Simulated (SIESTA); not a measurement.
The system is Nd2O3.

```
Nd O
1.0
     3.84716    0.00000    0.00000
    -1.92358    3.33174    0.00000
     0.00000    0.00000    6.02042
Nd O
2 3
Direct
  0.33333 0.66667 0.24786
  0.66667 0.33333 0.75214
  0.00000 0.00000 0.00000
  0.33333 0.66667 0.64516
  0.66667 0.33333 0.35484
```

The cell is a database's computed one.

Base run:

* Program: SIESTA 5.4.2
* Functional: vdW-DF-cx
* Potentials or basis: PseudoDojo 0.4 standard with PseudoDojo 3+ lanthanides (4f in the core) (PBE files)
* Basis: DZP (energy shift 0.003 Ry; two zetas on semicore shells)
* Grid cutoff: 800 Ry
* Energy shift: 0.003 Ry
* k mesh: 8 × 8 × 5
* Occupations: fermi-dirac, width 0.05 eV
* Spin: collinear spin, ferromagnetic start
* Starting moments: [3.0, 3.0, 0.0, 0.0, 0.0] μB

Its results: band gap on the k mesh 3.83 eV, indirect (least direct gap 4.28 eV); pressure 0.6 GPa; net moment 0.00 μB per cell; largest force 0.271 eV/Å.

Q: The run is repeated on the same cell with these changes: functional from vdW-DF-cx to BLYP. What comes out?

A: Band gap on the k mesh 3.97 eV, indirect (least direct gap 4.42 eV); pressure 9.9 GPa; net moment 0.00 μB per cell; largest force 0.401 eV/Å.

Caveats: the magnetic or orbital state may not be the lowest; the potentials were made for another functional, which shifts forces and pressure; spin-orbit coupling is left out, which moves the levels of the heavy elements; the mesh misses the band edges, which the band path finds closer together; the 4f electrons are frozen in the core as for a trivalent ion, so they carry no moment and show no levels; the basis of atomic orbitals isn't converged, which shifts pressures, moduli and gaps.

Wall-clock times with 5 atoms in the input: BLYP band structure, 4.2 min; vdW-DF-cx band structure, 5.1 min. They ran on one thread of Arm Neoverse V2. Launch command of the longer: `siesta Nd2O3.fdf > Nd2O3.out 2>&1`. This isn't a like-for-like benchmark. The hosts were shared with other jobs.
